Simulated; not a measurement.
A run of the program:

The input input:

```
crystal:
  lattice:
    - [2.538121, 0.0, 0.0]
    - [0.0, 2.538121, 0.0]
    - [0.0, 0.0, 2.538121]
  atoms:
    - { symbol: O, position: [0.0, 0.0, 0.0] }
    - { symbol: Li, position: [0.5, 0.5, 0.5] }
hamiltonian:
  xc: r2scan50
  pseudopotentials: { kind: paw }
kpoints:
  mp_grid: { grid: [5, 5, 5] }
scf:
  occupations: { method: fermi_dirac, width: 0.05 }
output:
  forces: true
  stress: true
  eigenvalues: true
```

Hardware: 1 × NVIDIA H100 80GB HBM3 with 2 threads of AMD EPYC 7R13 Processor (Zen 3) (shared host).

Q: Estimate the wall time of this run.

A: Wall time 5.7 s on 1 × NVIDIA H100 80GB HBM3 with 2 threads of AMD EPYC 7R13 Processor (Zen 3), on a shared host, peak memory 1.4 GiB. Counts: scf iterations 24, plane waves 437, k points 10, bands 9.
